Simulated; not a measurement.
# SnSb: single points about a listed cell

A set of self-consistent runs on SnSb under moves of single atoms, distortions that keep the symmetry, other functionals, to map its energy surface near the listed cell.

Method: DFT PBEsol, scalar-relativistic, plane waves, PAW.

2 further runs of the same task are left out: 1 that didn't finish, 1 set aside as unsound or not needed.

## Step 1: The structure to begin with

It takes space group R-3m (No. 166, trigonal). Conventional cell: a = 4.307 Å, b = 4.307 Å, c = 10.721 Å, α = 90.00°, β = 90.00°, γ = 120.00°. Around Sn (site symmetry -3m) lie 6 Sb at 3.06 Å. Sb (site symmetry -3m) is surrounded by 6 Sn at 3.06 Å.

Structure file:

```
CELL_PARAMETERS angstrom
2.15341 1.24327 3.57375
-2.15341 1.24327 3.57375
0.00000 -2.48655 3.57375
ATOMIC_POSITIONS crystal
Sn 0.00000 0.00000 0.00000
Sb 0.50000 0.50000 0.50000
```

The structure comes from the Crystallography Open Database.

## Step 2: One atom moved

The change: atom 2 (Sb) moved by 0.09 Å.

input.yaml

```yaml
crystal:
  lattice:
    - [2.153413929, 1.2432741116, 3.5737475825]
    - [-2.153413929, 1.2432741116, 3.5737475825]
    - [0.0, -2.4865482231, 3.5737475825]
  atoms:
    - { symbol: Sn, position: [0.0, 0.0, 0.0] }
    - { symbol: Sb, position: [0.5120649178, 0.5120649178, 0.4758701643] }
basis:
  ecutwfc: 420
kpoints:
  mp_grid: { grid: [12, 12, 12] }
hamiltonian:
  xc: pbesol
scf:
  occupations: { method: gaussian, width: 0.1 }
output:
  forces: true
  stress: true
  eigenvalues: true
  populations: true
```

The run is started by

```sh
$ dft run input.yaml --threads 1 --pin off --max-ram 1331MiB --backend cpu --events-out ev --progress --plain --runs-dir out
```

## Step 3: Functional and cell changed: r2SCAN

input.yaml

```yaml
crystal:
  lattice:
    - [2.1415916865, 1.2364485367, 3.2324904258]
    - [-2.1415916865, 1.2364485367, 3.2324904258]
    - [0.0, -2.4728970734, 3.2324904258]
  atoms:
    - { symbol: Sn, position: [0.0, 0.0, 0.0] }
    - { symbol: Sb, position: [0.5, 0.5, 0.5] }
basis:
  ecutwfc: 500
kpoints:
  mp_grid: { grid: [12, 12, 12] }
hamiltonian:
  xc: r2scan
scf:
  occupations: { method: gaussian, width: 0.1 }
output:
  forces: true
  stress: true
  eigenvalues: true
  populations: true
```

## Step 4: Another functional, on a distorted cell: r2SCAN

Changes to input.yaml since step 3:

```diff
@@ -2,5 +2,5 @@
   lattice:
-    - [2.1415916865, 1.2364485367, 3.2324904258]
-    - [-2.1415916865, 1.2364485367, 3.2324904258]
-    - [0.0, -2.4728970734, 3.2324904258]
+    - [2.1834540533, 1.2606177855, 3.4091765063]
+    - [-2.1834540533, 1.2606177855, 3.4091765063]
+    - [0.0, -2.5212355708, 3.4091765063]
   atoms:
```

## Step 5: A distortion that keeps the symmetry

input.yaml

```yaml
crystal:
  lattice:
    - [2.157591552, 1.2456860634, 3.4734682253]
    - [-2.157591552, 1.2456860634, 3.4734682253]
    - [0.0, -2.4913721267, 3.4734682253]
  atoms:
    - { symbol: Sn, position: [0.0, 0.0, 0.0] }
    - { symbol: Sb, position: [0.5, 0.5, 0.5] }
basis:
  ecutwfc: 420
kpoints:
  mp_grid: { grid: [12, 12, 12] }
hamiltonian:
  xc: pbesol
scf:
  occupations: { method: gaussian, width: 0.1 }
output:
  forces: true
  stress: true
  eigenvalues: true
```

## Step 6: A change within the space group

input.yaml

```yaml
crystal:
  lattice:
    - [2.215410716, 1.2790679733, 3.354998493]
    - [-2.215410716, 1.2790679733, 3.354998493]
    - [0.0, -2.5581359464, 3.354998493]
  atoms:
    - { symbol: Sn, position: [0.0, 0.0, 0.0] }
    - { symbol: Sb, position: [0.5, 0.5, 0.5] }
basis:
  ecutwfc: 420
kpoints:
  mp_grid: { grid: [12, 12, 12] }
hamiltonian:
  xc: pbesol
scf:
  occupations: { method: gaussian, width: 0.1 }
output:
  forces: true
  stress: true
  eigenvalues: true
  write_density: true
  write_potential: true
  elf: true
  volumetric_format: npy
```

What does the calculation give? Wanted: for each run, case; energy; pressure; largest force.

The runs gave:

```
step                                             case  energy (meV/atom)  pressure (GPa)  largest force (eV/Å)  gap on the mesh (eV)
   2                                   one atom moved               +0.0            -0.9                  0.11                  0.00
   3              functional and cell changed: r2SCAN                n/a             8.9                  0.00                  0.00
   4  another functional, on a distorted cell: r2SCAN                n/a             1.6                  0.00                  0.00
   5             a distortion that keeps the symmetry               -4.1             0.4                  0.00                  0.00
   6                  a change within the space group               +4.0            -0.8                  0.00                  0.00
```

Energies are counted from step 2, with the smearing taken to zero. Other atoms or functionals have another zero of energy (n/a). A gap of 0.00 means none on the mesh at this level.

In words: Among the distorted cells of the listed formula and level the largest force, 0.11 eV/Å, comes in step 2, shared by 2 atoms. The distorted cells of the listed formula and level show no gap on the mesh. Spin-orbit coupling is left out for Sb.

Timing: 6 timed runs behind this (inputs of 2 atoms; 1 unconverged or failed) lasted 20 to 94 s of wall time each (median 40 s), on one thread (processor not recorded). Of these: PBEsol single point (3 runs), 20 to 94 s each; r2SCAN single point (2 runs), 48 to 49 s each. The times give a sense of scale, and aren't a controlled comparison. The program was a development build.
